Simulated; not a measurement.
As2Ir, a database entry at a rescaled volume

```
Ir As
1.0
     6.00414    0.00000    0.00000
     0.00000    6.02080    0.00000
    -2.40553    0.00000    5.61336
Ir As
4 8
Direct
  0.28200 0.00000 0.29300
  0.71800 0.50000 0.20700
  0.71800 0.00000 0.70700
  0.28200 0.50000 0.79300
  0.33800 0.36600 0.18200
  0.66200 0.86600 0.31800
  0.66200 0.63400 0.81800
  0.33800 0.13400 0.68200
  0.15100 0.62500 0.37000
  0.84900 0.12500 0.13000
  0.84900 0.37500 0.63000
  0.15100 0.87500 0.87000
```

Method: PBE, no spin polarisation; PAW, plane waves to 420 eV, 5×4×5 Γ-centred mesh, fermi-dirac occupations (width 0.1 eV), atoms fixed.

**Question.** What is the formation energy?

**Answer.** -0.41 eV an atom against the elements' usual phases (free molecules for gases, crystals otherwise, with no correction for O₂ or N₂), so it is bound against them; other compounds may still compete. Relaxing would lower it.

**Question.** Where is the largest force?

**Answer.** The largest is on Ir1 (and as large on other atoms): 1.45 eV/Å, components (-1.33, -0.27, -0.52). It makes 145° with the line to a nearest neighbour, As6 at 2.37 Å, pointing away from it.

**Question.** Is there a gap, and of what kind?

**Answer.** The gap is 1.06 eV, indirect (the least direct gap found is 1.10 eV).

**Question.** What do density and ELF say about some of the short contacts?

**Answer.** Ir–As at 2.37 Å: least valence density 0.70 e/Å³ and ELF 0.52 there. As–As at 2.45 Å: least valence density 0.58 e/Å³ and ELF 0.80 there, a shared, covalent-like contact. These are pseudo-fields; inside the PAW spheres they differ from the all-electron ones.

Origin: a database entry at a rescaled volume. Caveats: no spin-orbit coupling, which can shift this gap by tenths of an eV; atoms or cell far from equilibrium.

Run time: the run behind this (12 atoms in its input) needed 3.8 min of wall time on one thread (processor not recorded). The command was `dft run input.yaml --threads 1 --pin off --max-ram 2560MiB --backend cpu --events-out ev --progress --plain --runs-dir out`. The program was a development build.
